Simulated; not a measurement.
## 39K nuclear quadrupole resonance in KBa₂P₅O₁₅

Cell: an entry of the Crystallography Open Database (COD) whose atoms were relaxed with PBE, the cell held.

```cif
data_KBa2P5O15
_symmetry_space_group_name_H-M 'Pc'
_symmetry_Int_Tables_number 7
_cell_length_a 8.6460
_cell_length_b 7.3290
_cell_length_c 13.7294
_cell_angle_alpha 90.000
_cell_angle_beta 128.371
_cell_angle_gamma 90.000
loop_
_atom_site_label
_atom_site_type_symbol
_atom_site_symmetry_multiplicity
_atom_site_Wyckoff_symbol
_atom_site_fract_x
_atom_site_fract_y
_atom_site_fract_z
K K 2 a 0.0616 0.3590 0.1213
Ba3 Ba 2 a 0.6572 0.8710 0.9110
Ba5 Ba 2 a 0.2459 0.8356 0.0004
P7 P 2 a 0.1574 0.9041 0.2263
P9 P 2 a 0.8248 0.8476 0.2392
P11 P 2 a 0.4481 0.3386 0.1034
P13 P 2 a 0.8710 0.4530 0.3082
P15 P 2 a 0.4831 0.6547 0.4020
O17 O 2 a 0.6651 0.7657 0.4545
O19 O 2 a 0.8813 0.3765 0.4139
O21 O 2 a 0.4827 0.4524 0.3897
O23 O 2 a 0.3883 0.7154 0.4696
O25 O 2 a 0.3063 0.7376 0.2615
O27 O 2 a 0.0564 0.9525 0.0928
O29 O 2 a 0.0011 0.7991 0.2326
O31 O 2 a 0.6370 0.8509 0.1075
O33 O 2 a 0.8330 0.6691 0.3106
O35 O 2 a 0.0395 0.4158 0.3069
O37 O 2 a 0.4258 0.1678 0.1552
O39 O 2 a 0.8795 0.0053 0.3242
O41 O 2 a 0.6769 0.3877 0.1741
O43 O 2 a 0.2631 0.0552 0.3203
O45 O 2 a 0.3376 0.5037 0.0939
```

One atom of each set is listed.

Level of theory: DFT, PBE, plane waves and PAW, scalar-relativistic, 420 eV cutoff, Γ-centred 4×4×3 k-points, Fermi–Dirac smearing 0.02 eV.

39K: I = 3/2, Q = 60.30 mb (year-2017 value). Static lattice, zero field.

(1) Predict the zero-field 39K lines of each site.

(2) And for ⁴¹K (I = 3/2, Q = 73.40 mb) on K?

## Answers

(1) For I = 3/2 there is one line, ν = (|C_Q|/2)(1 + η²/3)^½.

```tsv
site	atoms	V_zz (10²¹ V/m²)	C_Q (MHz)	η	line frequencies (MHz)
K	2	1.47	2.14	0.60	1.13
```

(2) C_Q scales with Q to 2.60 MHz, with lines at 1.38 MHz.

Timing: the run behind this (46 atoms in its input) needed 13 min of wall time on 4 threads of Arm Neoverse V1. Command: `dft run input.yaml --threads 4 --pin off --max-ram 8192MiB --backend cpu --events-out ev --progress --plain --runs-dir out`. The host was shared, and the program was a development build.
